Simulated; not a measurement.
**From PtSe2 to PtS2**

Method: DFT PBE, scalar-relativistic, plane waves, PAW. Settings: cutoff 420 eV, Γ-centred meshes spaced at most about 0.3 Å⁻¹ (2π included), Gaussian smearing. No spin polarisation.

The zero of energy is the elements' standard structures at the same level; no fitted shifts are applied.

PtSe2 in the cadmium iodide type (P-3m1 (No. 164); COD) has a = 3.752 Å, c = 6.499 Å, 26.40 Å³/atom, shortest distance 2.53 Å (Pt–Se), formation energy -0.398 eV/atom, a gap of 0.88 eV on its mesh:

```
Pt Se
1.0
     3.75156    0.00000    0.00000
    -1.87578    3.24894    0.00000
     0.00000    0.00000    6.49895
Pt Se
1 2
Direct
  0.00000 0.00000 0.00000
  0.66667 0.33333 0.79895
  0.33333 0.66667 0.20105
```

Task: The element S takes the place of Se, and the cell is relaxed in the same type. What changes?

Result: PtS2 (COD) has a = 3.577 Å, c = 6.497 Å, 23.99 Å³/atom, shortest distance 2.40 Å (Pt–S), formation energy -0.374 eV/atom, a gap of 1.49 eV on its mesh. The volume per atom changes by -9.1 % and the formation energy by +0.023 eV/atom (from unrounded values). The gap widens by 0.61 eV. The covalent radius goes from 1.20 Å (Se) to 1.05 Å (S), a change of -0.15 Å, and the nearest contact of that site goes from 2.53 Å (Se–Pt) to 2.40 Å (S–Pt); the electronegativity goes from 2.55 to 2.58.

```
Pt S
1.0
     3.57652    0.00000    0.00000
    -1.78826    3.09735    0.00000
     0.00000    0.00000    6.49701
Pt S
1 2
Direct
  0.00000 0.00000 0.00000
  0.33333 0.66667 0.18895
  0.66667 0.33333 0.81105
```

No dispersion correction is applied, so the spacing and binding between layers, chains or molecules are poorly described (PtSe2 P-3m1, PtS2 P-3m1). Spin–orbit coupling, which can matter for Pt, is left out. Kohn–Sham gaps at this level usually fall short of measured ones. The reference forms of S and Se are held partly by dispersion forces, which this level lacks. A negative formation energy doesn't yet make a cell stable against other compositions.

Replacing Se by S contracts the structure almost entirely within the layers: a shortens with the Pt–X bond, as expected for the smaller chalcogen, while c hardly moves. The atomic positions show that this constant c conceals a thinner S–Pt–S layer and a wider space between layers, so it says nothing about similar interlayer bonding.

Both gaps fit low-spin d⁶ Pt(IV), with filled t2g-derived and empty, Pt–X antibonding eg-derived states. The wider gap of PtS2 probably reflects the deeper S 3p levels and shorter bonds, but the wider interlayer space, itself sensitive to the missing dispersion, may contribute too. Bulk PtSe2 is known as a semimetal, at odds with the 0.88 eV found here. The likely cause is the overexpanded stacking, which weakens the interlayer Se p overlap that would otherwise close the gap; the value thus describes nearly decoupled layers rather than the real crystal.

The slightly less negative formation energy of PtS2 doesn't imply weaker Pt–S bonds, since it also contains the cost of breaking up the elemental chalcogen.
